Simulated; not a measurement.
## Structures of AlP: which is lowest?

Plane-wave DFT with scalar-relativistic PAW potentials, cutoff 420 eV, Γ-centred meshes chosen by cell and gap, Gaussian smearing with energies taken to zero width. Every cell was relaxed (cell and atoms) in a run of its own, within the symmetry of its start. Functional: PBEsol.

Relaxed structures (starts from databases or built by putting these elements on another compound's sites):
A. F-43m, 2 atoms in the computed cell, a = 5.471 Å; sites (symmetry × multiplicity) Al -43m × 4, P -43m × 4; start: database
B. P6_3mc, 4 atoms in the computed cell, a = 3.862 Å, c = 6.340 Å; sites (symmetry × multiplicity) Al 3m. × 2, P 3m. × 2; start: database

Rank them by energy. Could pressure change the order?

| structure | group | E − E(lowest) (meV/atom) | V (Å³/atom) | gap on mesh (eV) |
| --- | --- | --- | --- | --- |
| A | F-43m | 0.0 | 20.47 | 1.45 |
| B | P6_3mc | 2.4 | 20.47 | 1.83 |

A is lowest, 2 meV/atom under B. The two lowest differ in volume by under 3 %, too little for a first-order estimate of what pressure does to that pair (other pairs aren't weighed here); with rigid cells even 3 % in favour of the higher one would need about 1 GPa. Other structures may lie lower than all of these, and vibrations aren't counted.

Timing: of two timed runs behind this (PBEsol cell relaxation; inputs of 2 to 4 atoms), the shorter took 1.2 s of wall time and the longer 9.2 s, on 4 threads of Arm Neoverse V2 or Intel Xeon Platinum 8259CL (Skylake/Cascade Lake). The hosts were shared with other jobs. The program was a development build.
